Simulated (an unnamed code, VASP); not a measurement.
## Two plane-wave programs on H3ClO

```
CELL_PARAMETERS angstrom
2.38785 1.37862 3.59904
-2.38785 1.37862 3.59904
0.00000 -2.75725 3.59904
ATOMIC_POSITIONS crystal
H 0.64729 0.29693 0.29693
H 0.29693 0.64729 0.29693
H 0.29693 0.29693 0.64729
Cl 0.01629 0.01629 0.01629
O 0.44656 0.44656 0.44656
```

The cell comes from a database or a generator and needn't be the stable form of this composition.

Alike in both runs: functional PBE; k mesh 6 × 6 × 6; occupations gaussian, width 0.02 eV; no spin polarisation.

The unnamed code relaxed the structure, and its values are those at the end. VASP's run is a single point on that final structure, the one shown.

|  | VASP | unnamed code |
| --- | --- | --- |
| version | VASP 6.6.1 | unnamed code |
| potentials or method | VASP PAW PBE potentials, release 64 (H, Cl, O) | scalar-relativistic, plane waves, PAW |
| plane-wave cutoff (eV) | 520 | 420 |
| valence electrons in the cell | 16 | 16 |

```csv
,VASP,unnamed code,unnamed code less VASP
gap on the k mesh at the Fermi level (eV),5.48,5.48,-0.004
least direct gap on the mesh (eV),5.50,5.50,-0.005
pressure (GPa),-0.1,0.0,+0.10
rms of the force components (eV/Å),0.032,0.003,-0.0286
```

With one functional, cell and mesh, what is left measures potentials, basis and numerics.

A k mesh can miss the band edges.

Cost of the runs:

|  | unnamed code | VASP |
| --- | --- | --- |
| wall time | 32 s | not given |
| run on | 1 thread | 1 core |
| processor | Arm Neoverse V1 | Intel Xeon Platinum 8559C (Emerald Rapids) |
| launch command | `dft run input.yaml --threads 1 --pin off --max-ram 2560MiB --backend cpu --events-out ev --progress --plain --runs-dir out` | `mpirun -np 1 vasp_std > vasp.out` |

Each run was timed once on a host shared with other jobs, which can slow it. The unnamed code's time covers its whole relaxation, of 9 steps. The unnamed code was a development build. These times show the scale of the cost.
